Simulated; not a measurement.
**Understanding LuF3 from first principles**

The computed numbers are results of r²SCAN, scalar-relativistic (no spin polarisation) in a plane-wave PAW code at 500 eV, Γ-centred 8×8×6 mesh, 0.05 eV Gaussian smearing; PAW files: the program's generated set soft_2.

The chain of runs began from a structure of the Materials Project database, expanded in volume; all values here are this work's own. Such entries can be computed or ordered models and not known phases.

The relaxed structure (symmetry read at 0.01 Å). The structure is trigonal, space group P-3m1 (No. 164). Conventional cell: a = 3.868 Å, b = 3.868 Å, c = 4.269 Å, α = 90.00°, β = 90.00°, γ = 120.00°. Around F (site symmetry 3m) lie 3 Lu at 2.28 Å and 3 F at 2.42 Å. Around F (site symmetry -3m) lie 2 Lu at 2.13 Å. Around Lu (site symmetry -3m) lie 8 F at 2.13 to 2.28 Å. (Shells end 15 % past the nearest neighbour.)

Results at this level of theory:

```
Volume                                                : 13.83 Å³/atom
Band gap                                              : 7.26 eV
Smallest direct gap                                   : 7.43 eV
Bader charges                                         : F -0.81, -0.79; Lu 2.40 e
f electrons (orthogonalised atomic orbitals)          : Lu 14.00
Formation energy from the elements (0 K, uncorrected) : -4.33 eV/atom
Bulk modulus (Birch–Murnaghan)                        : 94 GPa
Pressure derivative B0′                               : 3.9
Shear modulus (Hill)                                  : 48 GPa
Young's modulus                                       : 123 GPa
Poisson's ratio                                       : 0.29
Elastically stable                                    : yes
```

Formal charges F⁻, Lu³⁺ balance and leave closed shells on every ion, so a band insulator is expected, and the gap is 7.26 eV.

Q: What kind of gap is it?

A: It is indirect: 7.26 eV, against 7.43 eV for the smallest direct gap. Within 0.6 eV of the edges the projected states are 74 % Lu 4f at the top of the valence band and 78 % Lu 6s at the bottom of the conduction band. 

Shannon's ionic radii give a check on the bond lengths: Lu³⁺ with 8 neighbours 0.98 Å + F⁻ 1.33 Å (six-fold value) = 2.31 Å against a computed mean of 2.24 Å. Sums and bonds agree within 3 %, so ion sizes set the bond lengths.

Q: How ionic is it?

A: Bader charges against formal ones: F −0.80 (−1), Lu +2.40 (+3). The cations give up 80 % of the formal charge; Bader charges stay under formal ones because the anions' density reaches into the cations' basins, though a share this high marks a strongly ionic bond.

Q: How stiff is it, in energy terms?

A: B0·V0 = 93.7 GPa × 13.81 Å³ = 8.08 eV/atom sets the scale: near the minimum ΔE ≈ ½ B0 V0 x², with x = V/V0 − 1, and a pressure of 0.9 GPa squeezes the volume by about 1 %. At the ends of the curve: x = −3.9 % predicts 6.2 meV/atom and the run gives 6.6; x = +7.1 % predicts 20.3 meV/atom and the run gives 18.2. The curve is steeper than the parabola on the compressed side and flatter on the expanded side: the bulk modulus rises with pressure.

Semilocal functionals underestimate band gaps, commonly by a third or more. Spin–orbit coupling, which matters for such heavy elements, is left out.

Wall times with 4 atoms in the input, where recorded: r2SCAN fixed-volume relaxation (5 runs), 13 to 14 s each; r2SCAN single point, 22 s; r2SCAN elastic-constant run, 2.2 min. They ran on 2 threads of Intel Xeon 6975P-C (Granite Rapids). Launch command: `dft run input.yaml --threads 2 --pin off --max-ram 3072MiB --backend cpu --events-out ev --progress --plain --runs-dir out`. The times give a sense of scale, and aren't a controlled comparison. The hosts were shared with other jobs. The program was a development build.
